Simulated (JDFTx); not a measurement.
# MgSiP2 (I-42d) in JDFTx: reference runs

Aim: a first look at MgSiP2 with PBEsol, on the cell as given.

All numbers are computed with JDFTx 1.7.0 (patched build); they aren't measurements. Logs are shortened: lines on timing, memory, paths and dates and some standing lists are left out, and cuts for length are marked. The log counts tension as positive stress, the text compression.

## Step 1: The structure

It takes space group I-42d (No. 122, tetragonal). Conventional cell: a = 5.721 Å, b = 5.721 Å, c = 10.095 Å, α = 90.00°, β = 90.00°, γ = 90.00°. P (site symmetry 2) has 2 Mg at 2.32 Å and 2 Si at 2.45 Å as nearest neighbours. Around Si (site symmetry -4) lie 4 P at 2.45 Å. Mg (site symmetry -4) is surrounded by 4 P at 2.32 Å.

## Step 2: Single point, PBEsol

The input, MgSiP2.in:

```
lattice \
   -5.4055615795     5.4055615795     5.4055615795 \
    5.4055615795    -5.4055615795     5.4055615795 \
    9.5383926140     9.5383926140    -9.5383926140
coords-type Lattice
ion P      0.1450000000     0.6250000000     0.0200000000 1
ion P      0.8750000000     0.8550000000     0.4800000000 1
ion P      0.6050000000     0.1250000000     0.9800000000 1
ion P      0.3750000000     0.3950000000     0.5200000000 1
ion Si     0.7500000000     0.2500000000     0.5000000000 1
ion Si     0.0000000000     0.0000000000     0.0000000000 1
ion Mg     0.2500000000     0.7500000000     0.5000000000 1
ion Mg     0.5000000000     0.5000000000     0.0000000000 1

ion-species pseudo/P.upf
ion-species pseudo/Si.upf
ion-species pseudo/Mg.upf
elec-cutoff 42 336
elec-ex-corr gga-PBEsol
kpoint-folding 7 7 7
elec-smearing Fermi 0.0018374661
elec-n-bands 32
electronic-SCF nIterations 100 energyDiffThreshold 1e-09
electronic-minimize nIterations 30 energyDiffThreshold 1e-7
converge-empty-states yes
forces-output-coords Cartesian

dump-name run.$VAR
dump End Ecomponents EigStats BandEigs Kpoints Forces Stress
```

Potentials or basis: PseudoDojo-SR-PBEsol-0.4.1-standard with smoothed tails.

On the command line:

```console
$ jdftx -c 1 -i MgSiP2.in -o MgSiP2.out
```

Output:

```text
*************** JDFTx 1.7.0 (patched build) ***************

Input parsed successfully to the following command list (including defaults):
[... the input with its defaults ...]

---------- Setting up symmetries ----------

Non-trivial transmission matrix:
[   1   0   0  ]
[   0   1   0  ]
[   1   1   1  ]
with reduced lattice vectors:
[      0.000000     10.811123      5.405562  ]
[     10.811123      0.000000      5.405562  ]
[      0.000000      0.000000     -9.538393  ]

Found 16 point-group symmetries of the bravais lattice
Found 8 space-group symmetries with basis
Applied RMS atom displacement 3.67141e-17 bohrs to make symmetries exact.

---------- Initializing the Grid ----------
R =
[     -5.40556      5.40556      5.40556  ]
[      5.40556     -5.40556      5.40556  ]
[      9.53839      9.53839     -9.53839  ]
unit cell volume = 1114.85
G =
[ -1.60264e-17   0.581178   0.329363  ]
[   0.581178 -1.60264e-17   0.329363  ]
[   0.581178   0.581178 -7.86731e-19  ]
Minimum fftbox size, Smin = [  104  104  104  ]
Chosen fftbox size, S = [  108  108  108  ]

---------- Initializing tighter grid for wavefunction operations ----------
R =
[     -5.40556      5.40556      5.40556  ]
[      5.40556     -5.40556      5.40556  ]
[      9.53839      9.53839     -9.53839  ]
unit cell volume = 1114.85
G =
[ -1.60264e-17   0.581178   0.329363  ]
[   0.581178 -1.60264e-17   0.329363  ]
[   0.581178   0.581178 -7.86731e-19  ]
Minimum fftbox size, Smin = [  72  72  72  ]
Chosen fftbox size, S = [  72  72  72  ]

---------- Exchange Correlation functional ----------
Initalized PBEsol GGA exchange.
Initalized PBEsol GGA correlation.

---------- Setting up pseudopotentials ----------
Width of ionic core gaussian charges (only for fluid interactions / plotting) set to 0

Reading pseudopotential file 'pseudo/P.upf':
  'P' pseudopotential, 'PBESOL' functional
  Generated using ONCVPSP code by D. R. Hamann
  5 valence electrons, 2 orbitals, 6 projectors, 1001 radial grid points, with lMax = 2
    3S    l: 0   occupation:  2.0   eigenvalue: -0.511448
    3P    l: 1   occupation:  3.0   eigenvalue: -0.201377
  Core radius for overlap checks: 1.66 bohrs.

Reading pseudopotential file 'pseudo/Si.upf':
  'Si' pseudopotential, 'PBESOL' functional
  Generated using ONCVPSP code by D. R. Hamann
  4 valence electrons, 2 orbitals, 6 projectors, 1001 radial grid points, with lMax = 2
    3S    l: 0   occupation:  2.0   eigenvalue: -0.395742
[... 42 lines left out ...]
LCAOMinimize: Iter:   5  F: -152.7081188098651126  |grad|_K:  3.214e-07  alpha:  7.689e-01  linmin:  3.309e-05  cgtest:  3.166e-05
	FillingsUpdate:  mu: +0.263818068  nElectrons: 48.000000
LCAOMinimize: Iter:   6  F: -152.7081188113673988  |grad|_K:  1.214e-07  alpha:  5.937e-01  linmin:  2.797e-06  cgtest:  2.118e-04
LCAOMinimize: Converged (|Delta F|<1.000000e-06 for 2 iters).

-------- Electronic minimization -----------
Will mix electronic density at each iteration.
	FillingsUpdate:  mu: +0.263818068  nElectrons: 48.000000
	FillingsUpdate:  mu: +0.227398021  nElectrons: 48.000000
SCF: Cycle:  0   F: -152.980770427191800   dF: -2.727e-01   |Residual|: 1.760e-01   |deigs|: 3.139e-02
	FillingsUpdate:  mu: +0.220243772  nElectrons: 48.000000
SCF: Cycle:  1   F: -153.003676171950929   dF: -2.291e-02   |Residual|: 8.889e-02   |deigs|: 1.813e-02
	FillingsUpdate:  mu: +0.216677879  nElectrons: 48.000000
SCF: Cycle:  2   F: -153.009875354151006   dF: -6.199e-03   |Residual|: 2.102e-02   |deigs|: 1.789e-02
	FillingsUpdate:  mu: +0.217364494  nElectrons: 48.000000
SCF: Cycle:  3   F: -153.010527273698642   dF: -6.519e-04   |Residual|: 7.322e-03   |deigs|: 2.360e-03
	FillingsUpdate:  mu: +0.217286826  nElectrons: 48.000000
SCF: Cycle:  4   F: -153.010562627183276   dF: -3.535e-05   |Residual|: 2.818e-03   |deigs|: 1.725e-03
	FillingsUpdate:  mu: +0.217422407  nElectrons: 48.000000
SCF: Cycle:  5   F: -153.010567300090116   dF: -4.673e-06   |Residual|: 7.366e-04   |deigs|: 3.366e-04
	FillingsUpdate:  mu: +0.217479303  nElectrons: 48.000000
SCF: Cycle:  6   F: -153.010568460985638   dF: -1.161e-06   |Residual|: 3.570e-04   |deigs|: 1.423e-04
	FillingsUpdate:  mu: +0.217458275  nElectrons: 48.000000
SCF: Cycle:  7   F: -153.010568923111862   dF: -4.621e-07   |Residual|: 1.020e-04   |deigs|: 6.577e-05
[... 5 lines left out ...]
SCF: Cycle: 10   F: -153.010569229223222   dF: -4.176e-08   |Residual|: 2.978e-05   |deigs|: 1.013e-05
	FillingsUpdate:  mu: +0.217464322  nElectrons: 48.000000
SCF: Cycle: 11   F: -153.010569249093606   dF: -1.987e-08   |Residual|: 3.431e-05   |deigs|: 1.332e-05
	FillingsUpdate:  mu: +0.217463453  nElectrons: 48.000000
SCF: Cycle: 12   F: -153.010569259655284   dF: -1.056e-08   |Residual|: 1.519e-05   |deigs|: 8.239e-06
	FillingsUpdate:  mu: +0.217463160  nElectrons: 48.000000
SCF: Cycle: 13   F: -153.010569264340432   dF: -4.685e-09   |Residual|: 8.920e-06   |deigs|: 5.884e-06
	FillingsUpdate:  mu: +0.217463125  nElectrons: 48.000000
SCF: Cycle: 14   F: -153.010569266651117   dF: -2.311e-09   |Residual|: 8.716e-06   |deigs|: 7.148e-06
	FillingsUpdate:  mu: +0.217463051  nElectrons: 48.000000
SCF: Cycle: 15   F: -153.010569267842897   dF: -1.192e-09   |Residual|: 6.384e-06   |deigs|: 9.904e-06
	FillingsUpdate:  mu: +0.217462933  nElectrons: 48.000000
SCF: Cycle: 16   F: -153.010569268398910   dF: -5.560e-10   |Residual|: 5.318e-06   |deigs|: 5.717e-06
	FillingsUpdate:  mu: +0.217462827  nElectrons: 48.000000
SCF: Cycle: 17   F: -153.010569268717404   dF: -3.185e-10   |Residual|: 3.414e-06   |deigs|: 6.071e-06
SCF: Converged (|Delta E|<1.000000e-09 for 2 iters).

Setting wave functions to eigenvectors of Hamiltonian
Converging empty states (this may take a while): |deigs|: 2.545e-04

# Stress tensor in Cartesian coordinates [Eh/a0^3]:
[   2.2738e-05            0            0  ]
[            0   2.2738e-05            0  ]
[            0            0 -0.000163808  ]

# Ionic positions in lattice coordinates:
ion P   0.145000000000000   0.625000000000000   0.020000000000000 1
ion P   0.875000000000000   0.855000000000000   0.480000000000000 1
ion P   0.605000000000000   0.125000000000000   0.980000000000000 1
ion P   0.375000000000000   0.395000000000000   0.520000000000000 1
ion Si   0.750000000000000   0.250000000000000   0.500000000000000 1
ion Si  -0.000000000000000   0.000000000000000  -0.000000000000000 1
ion Mg   0.250000000000000   0.750000000000000   0.500000000000000 1
ion Mg   0.500000000000000   0.500000000000000  -0.000000000000000 1

# Forces in Cartesian coordinates:
force P  -0.000000000000000  -0.077027292971218  -0.000000000000000 1
force P   0.077027292971218   0.000000000000000   0.000000000000000 1
force P   0.000000000000000   0.077027292971218   0.000000000000000 1
force P  -0.077027292971218   0.000000000000000   0.000000000000000 1
force Si  -0.000000000000000  -0.000000000000000  -0.000000000000000 1
force Si  -0.000000000000000  -0.000000000000000  -0.000000000000000 1
force Mg   0.000000000000000   0.000000000000000   0.000000000000000 1
force Mg  -0.000000000000000  -0.000000000000000  -0.000000000000000 1

# Energy components:
   Eewald =      -79.1973587447172065
       EH =       56.3093289805826487
     Eloc =     -155.2427256964114974
      Enl =      -30.9435804702660278
      Exc =      -26.8192752644673149
 Exc_core =        1.7636071549929975
       KE =       81.1194357728773525
-------------------------------------
     Etot =     -153.0105682674090417
       TS =        0.0000010013083566
-------------------------------------
        F =     -153.0105692687174042

IonicMinimize: Iter:   0  F: -153.010569268717404  |grad|_K:  3.145e-02
IonicMinimize: None of the convergence criteria satisfied after 0 iterations.

#--- Lowdin population analysis ---
# oxidation-state P -0.770 -0.770 -0.770 -0.770
# oxidation-state Si +0.349 +0.349
# oxidation-state Mg +1.402 +1.402

Dumping 'run.eigStats' ...
	eMin: -2.519567 at state 0 ( [ +0.000000 +0.000000 +0.000000 ] spin 0 )
	HOMO: +0.207567 at state 0 ( [ +0.000000 +0.000000 +0.000000 ] spin 0 )
	mu  : +0.217462
	LUMO: +0.229835 at state 38 ( [ +0.428571 +0.428571 -0.428571 ] spin 0 )
	eMax: +0.392736 at state 2 ( [ +0.000000 +0.000000 +0.285714 ] spin 0 )
	HOMO-LUMO gap: +0.022268
	Optical gap  : +0.022776 at state 0 ( [ +0.000000 +0.000000 +0.000000 ] spin 0 )
Done!
```

Wall time 16 min (1 thread of AMD EPYC 7R43 (Zen 3), shared host); peak memory 1.5 GiB.

Results:

- Free energy: -4163.6297 eV
- Pressure: 1.2 GPa
- Largest force: 3.961 eV/Å
- Band gap on the k mesh: 0.61 eV, indirect (least direct gap 0.62 eV)
- Loewdin charges: P -0.77; Si +0.35; Mg +1.40 e

Forces on the atoms (eV/Å):
```
P    0.000 -3.961  0.000
P    3.961  0.000  0.000
P    0.000  3.961  0.000
P   -3.961  0.000  0.000
Si   0.000  0.000  0.000
Si   0.000  0.000  0.000
Mg   0.000  0.000  0.000
Mg   0.000  0.000  0.000
```

Stress tensor (GPa, compression positive):
```
-0.67  0.00  0.00
 0.00 -0.67  0.00
 0.00  0.00  4.82
```

Caveat: the atomic charges don't sum to the cell's charge; an odd mesh through Γ misses points on the zone boundary, where band edges often lie; forces of over 1 eV/Å show positions far from the minimum, so gaps and moduli don't describe the material at rest. A hybrid or GW would open this gap; PBEsol tends to underestimate it.
